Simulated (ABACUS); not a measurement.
Y2C:

```
Y C
1.0
     1.81242    1.04640    5.98800
    -1.81242    1.04640    5.98800
     0.00000   -2.09280    5.98800
Y C
2 1
Cartesian
  0.0000 0.0000 13.3305
  0.0000 0.0000 4.6335
  0.0000 0.0000 0.0000
```

- Program: ABACUS 3.10.1
- Task: single point
- Functional: PBE
- Potentials or basis: PseudoDojo NC SR 0.4.1 PBE standard
- Cutoff: 1116 eV
- Density cutoff: 4463 eV
- Basis: plane waves
- k mesh: 9 × 9 × 9
- Occupations: fermi-dirac, width 0.05 eV
- Spin: no spin polarisation

On this cell: pressure -0.1 GPa; largest force 0.350 eV/Å; band gap on the k mesh none (metal or under the smearing width).

The same run follows on a disturbed copy (atoms moved at random, drawn with an rms of 0.05 Å):

```
Y C
1.0
     1.81242    1.04640    5.98800
    -1.81242    1.04640    5.98800
     0.00000   -2.09280    5.98800
Y C
2 1
Direct
  0.75132 0.74347 0.73595
  0.25736 0.26316 0.24844
  0.98704 0.00103 0.00860
```

Task: What does the disturbed cell give?

Result: The energy (extrapolated to zero smearing) moves by +12.4 meV/atom; pressure -1.0 GPa; largest force 0.834 eV/Å; band gap on the k mesh none (metal or under the smearing width).

Forces on the atoms (eV/Å):
```
Y   -0.070 -0.064 -0.828
Y    0.012 -0.074  0.731
C    0.059  0.138  0.097
```

Stress tensor (GPa, compression positive):
```
-0.96 -0.03 -0.20
-0.03 -1.07  0.03
-0.20  0.03 -0.85
```

Caveats: there are fewer bands than atomic start orbitals, so a level may be missed at k points of high symmetry.

Run times: of two timed runs behind this (PBE single point; inputs of 3 atoms), the shorter took 2 min of wall time and the longer 8.4 min, on 4 MPI ranks of Intel Xeon Platinum 8488C (Sapphire Rapids). Launch command: `OMP_NUM_THREADS=1 mpirun -np 4 abacus > log`. The hosts were shared, so the times are rough.
